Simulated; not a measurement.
# Ionic part of the dielectric constant of RbCl at 32 GPa, mode by mode

All numbers below come from DFT PBEsol, scalar-relativistic, plane waves, PAW. Plane waves to 420 eV; Γ-centred k mesh 6×6×6; fixed occupations. No spin polarisation. Phonons by linear response, acoustic sum rule imposed.

It takes space group Pm-3m (No. 221, cubic). The conventional cell has a = 3.315 Å, b = 3.315 Å, c = 3.315 Å, α = 90.00°, β = 90.00°, γ = 90.00°. Rb (site symmetry m-3m) has 8 Cl at 2.87 Å as nearest neighbours. Around Cl (site symmetry m-3m) lie 8 Rb at 2.87 Å.

Other phases may be more stable at this pressure.

The primitive cell has V = 36.44 Å³ and ε∞,yy = 3.777. Each polar mode adds Δε = (4.92064×10⁷/V)·S/ν² along y, with S its oscillator strength in e²/amu, ν in cm⁻¹ and V in Å³.

Question: From these modes, find each Δε and ε0,yy.
```
ν (cm⁻¹) S_yy (e²/amu)
   277.4        0.06451
```

Answer:
```
ν (cm⁻¹)    Δε
   277.4  1.13
```

The sum is 1.132, so ε0,yy = 4.91; the run's tensor has 4.91.

Question: Where do the longitudinal modes lie for a wave vector along y?

Answer: At 316 cm⁻¹. The Lyddane–Sachs–Teller product Π(ν_LO/ν_TO)² = 1.30 matches ε0/ε∞ = 1.30.

This CsCl-type form isn't the usual stable structure of the compound at low pressure.

Run time: the PBEsol phonon run behind this needed 6.5 s of wall time on one thread (processor not recorded). The program was a development build.
